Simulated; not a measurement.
A run of the program:

Contents of input.yaml:

```yaml
crystal:
  lattice:
    - [3.6801875022, 0.0, 0.0]
    - [-1.8400937511, 3.1871358676, 0.0]
    - [0.0, 0.0, 6.02366704]
  atoms:
    - { symbol: As, position: [0.3333333333, 0.6666666667, 0.25] }
    - { symbol: As, position: [0.6666666667, 0.3333333333, 0.75] }
    - { symbol: Ti, position: [0.0, 0.0, 0.0] }
    - { symbol: Ti, position: [0.0, 0.0, 0.5] }
hamiltonian:
  xc: r2scan
  pseudopotentials: { kind: paw }
  hubbard: { sites: [{ species: Ti, l: d, u_eff: 6.0 }] }
kpoints:
  mp_grid: { grid: [8, 8, 5] }
scf:
  occupations: { method: fermi_dirac, width: 0.05 }
  n_extra_bands: 10
output:
  forces: true
  stress: true
  eigenvalues: true
  dos: { projected: true, de: 0.05, nscf_kmesh: { grid: [12, 12, 8] } }
```

Potentials or basis: built-in PAW.

Run with:

```console
$ dft run input.yaml --threads 2 --pin off --max-ram 5632MiB --backend cpu --events-out ev --progress --plain --runs-dir out
```

Hardware: 2 threads of Intel(R) Xeon(R) 6975P-C (Granite Rapids), with other jobs on the host.

Q: Estimate the wall time of this run.

A: Run time: 6.6 s on 2 threads of Intel(R) Xeon(R) 6975P-C (Granite Rapids) (shared host), peak memory 0.67 GiB. Counts: scf iterations 10, plane waves 1785, k points 30, bands 37.
